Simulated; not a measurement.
## Telling polymorphs of ZrO2 apart by ⁹¹Zr

Method: Kohn–Sham DFT, PBE, plane waves and PAW, scalar-relativistic, 420 eV cutoff. Q(⁹¹Zr) = -176.0 mb, I = 5/2. The cells come from the Materials Project (computed, not necessarily observed phases), with the atoms as given. Calculated pressures reach 4 GPa in size in them. Spin–orbit coupling is left out.

Q: A calculated ⁹¹Zr parameter set reads: |C_Q| = 22.9 MHz, η = 0.37. Which structure does it belong to?
A.
ZrO2
Space group Pca2_1 (No. 29); a = 5.2834, b = 5.0747, c = 5.1011 Å.

```
site  Wyckoff  site symmetry       x       y       z
  Zr       4a              1  0.0303  0.7335  0.7491
  O5       4a              1  0.2299  0.4633  0.5008
  O6       4a              1  0.3650  0.9326  0.6061
```
B.
ZrO2
Space group Pbca (No. 61); a = 5.2188, b = 5.3104, c = 10.2164 Å.

```csv
site,Wyckoff,site symmetry,x,y,z
Zr,8c,1,0.5409,0.8412,0.1382
O9,8c,1,0.8346,0.6699,0.0338
O11,8c,1,0.2489,0.0871,0.2246
```

A: B. ZrO2 in Pbca gives |C_Q| = 22.9 MHz, η = 0.37; there Zr has 7 O at 2.06–2.23 Å. ZrO2 in Pca2_1 gives |C_Q| = 17.2 MHz, η = 0.85; there Zr has 7 O at 2.04–2.27 Å.

Cost: of two timed runs behind this (inputs of 12 to 24 atoms), the shorter took 21 s of wall time and the longer 28 s, on one thread of AMD EPYC 9R45 (Zen 5) or Arm Neoverse V1. The hosts were shared with other jobs. The program was a development build.
